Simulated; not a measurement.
## SnS: energy along a strain

SnS, Cmcm, a = 4.148 Å, b = 11.480 Å, c = 4.177 Å (as given, not relaxed at this level: -4.3 GPa, forces to 0.49 eV/Å). This isn't the usual stable structure of the compound. The program: PBEsol, PAW, 420 eV, Γ-centred 8×8×8 mesh on 4 atoms, Gaussian smearing 0.05 eV; no spin polarisation. Cell vectors (Å): 2.074 -5.740 0.000; 2.074 5.740 0.000; 0.000 0.000 4.177. The cell is strained by x per cent times the pattern (0 0 0 0 1 0) in the order xx yy zz yz xz xy (engineering shears), with fractional coordinates held. y is the free energy over the start, V0 = 24.863 Å³/atom. Symmetry makes y even in x. Points with a strain past 8.5 % were computed too (2) and aren't used here.

| x (%) | y (meV/atom) |
| --- | --- |
| -5.00 | 7.68 |
| 0.00 | 0.00 |
| 1.25 | ? |
| 2.50 | 1.91 |
| 3.75 | 4.31 |
| 6.25 | 12.04 |
| 7.50 | 17.40 |

Fit y = c2 x² + c4 x⁴ to the other rows, get the stiffness along the pattern, and predict the missing energy.

Least squares on the rows shown. y = 0.30553 x² + 6.7823×10⁻⁵ x⁴. The clamped-ion stiffness p·C·p = 2 × 3.055 eV × 160.2 / 24.863 Å³ = 39 GPa, which is C55 in these axes (second derivative at the start, which stands under stress). At x = 1.25 the fit asked for gives 0.48 meV/atom. The run gave 0.48 meV/atom, the same to the digits shown.

Cost: 9 runs of about 5.6 core-minutes in all, on Intel Xeon Processor @ 2.50GHz (Skylake/Cascade Lake) (shared hosts).